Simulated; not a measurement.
## Could Ta₄N₅ exist in this structure?

Plane-wave DFT with scalar-relativistic PAW potentials. The crystal relaxes under PBE to I4/m with a = 6.892 Å, c = 4.287 Å, 11.31 Å³/atom. No spin polarisation. Whether it is the stable form of this composition wasn't checked.

```cif
data_structure
_symmetry_space_group_name_H-M 'P 1'
_symmetry_Int_Tables_number 1
_cell_length_a 5.3239
_cell_length_b 5.3239
_cell_length_c 5.3239
_cell_angle_alpha 99.330
_cell_angle_beta 99.330
_cell_angle_gamma 132.512
_cell_volume 101.82
loop_
_atom_site_label
_atom_site_type_symbol
_atom_site_fract_x
_atom_site_fract_y
_atom_site_fract_z
_atom_site_occupancy
Ta1 Ta 0.78371 0.60503 0.38874 1
Ta2 Ta 0.39497 0.78371 0.17869 1
Ta3 Ta 0.60503 0.21629 0.82131 1
Ta4 Ta 0.21629 0.39497 0.61126 1
N1 N 0.50000 0.50000 0.00000 1
N2 N 0.90808 0.30705 0.21513 1
N3 N 0.69295 0.90808 0.60103 1
N4 N 0.30705 0.09192 0.39897 1
N5 N 0.09192 0.69295 0.78487 1
```

Test it against the elements, against displacements at the zone centre and against strain.

- Energy over the elements: -1.080 eV/atom (PBE, standard states in the same functional, gases uncorrected)
- Optical modes at Γ: all 24 real, 111 to 701 cm⁻¹ (PBEsol, no gap at this level, so no LO-TO term)
- Least eigenvalue of the elastic tensor: 138 GPa (PBEsol, smearing 0.15 eV on a cell relaxed with it; where the run has no gap this value hangs on mesh and smearing)

It passes all three tests. So it is a local minimum against everything tried and bound against the elements. Modes at other wave vectors, other structures and decomposition into other compounds weren't tested here. The modes and the tensor belong to cells relaxed at their own level (11.01 Å³/atom for the tensor), not to the cell shown.

Spin-orbit coupling is left out, which matters for the bands of heavy elements.

Cost: 3 runs of about 90 core-minutes in all, on Intel Xeon Platinum 8259CL (Skylake/Cascade Lake), AMD EPYC 9R45 (Zen 5), Arm Neoverse V2 (shared hosts).